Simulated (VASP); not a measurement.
YN under changes of volume

One of the cells (18.939 Å³/atom); the others are scaled copies at fixed shape and fractional positions:

```
Y N
1.0
     0.00000    2.66553    2.66553
     2.66553    0.00000    2.66553
     2.66553    2.66553    0.00000
Y N
1 1
Direct
  0.00000 0.00000 0.00000
  0.25000 0.25000 0.25000
```

The cell comes from a database or a generator and needn't be the stable form of this composition.

* Program: VASP 6.6.1
* Functional: PBE
* Potentials or basis: VASP PAW PBE potentials, release 64 (Y_sv, N)
* Cutoff: 520 eV
* k mesh: 9 × 9 × 9
* Occupations: fermi-dirac, width 0.05 eV
* Spin: no spin polarisation

| volume (Å³/atom) | energy over the lowest point (meV/atom) | pressure (GPa) | gap on the mesh (eV) |
| --- | --- | --- | --- |
| 17.453 | 16.85 | 6.3 | 2.24 |
| 17.825 | ? | ? | ? |
| 18.196 | 0.00 | 1.0 | 2.14 |
| 18.939 | 5.23 | -3.3 | 2.03 |
| 19.310 | 14.87 | -5.1 | 1.98 |
| 19.681 | 28.60 | -6.8 | 1.93 |

Q: What does the run at 17.825 Å³/atom give?

A: Energy over the lowest point 5.38 meV/atom; pressure 3.5 GPa; gap on the mesh 2.19 eV.

Worked out: A Birch-Murnaghan fit of order 3 (a polynomial in V^(-2/3)) to the other rows has its minimum at 18.37 Å³/atom with B0 = V·E''(V) = 112 GPa and B' = 3.8. It gives 5.38 meV/atom at 17.825 Å³/atom, against the run's 5.38, and -dE/dV = 3.6 GPa, against 3.5. A straight line through the other rows of the gap, of slope -2.6 eV per unit of ln V, gives 2.19 eV, against the run's 2.19.

Energies are extrapolated to zero smearing.

Caveats: an odd mesh through Γ misses points on the zone boundary, where band edges often lie. Spin-orbit coupling on Y is left out.

Timing: 6 timed runs behind this (PBE equation of state; inputs of 2 atoms) took 17 to 20 s of wall time each (median 18 s), on one MPI rank of Intel Xeon Platinum 8488C (Sapphire Rapids). Launch command: `mpirun -np 1 vasp_std > vasp.out`. The hosts were shared, so the times are rough.
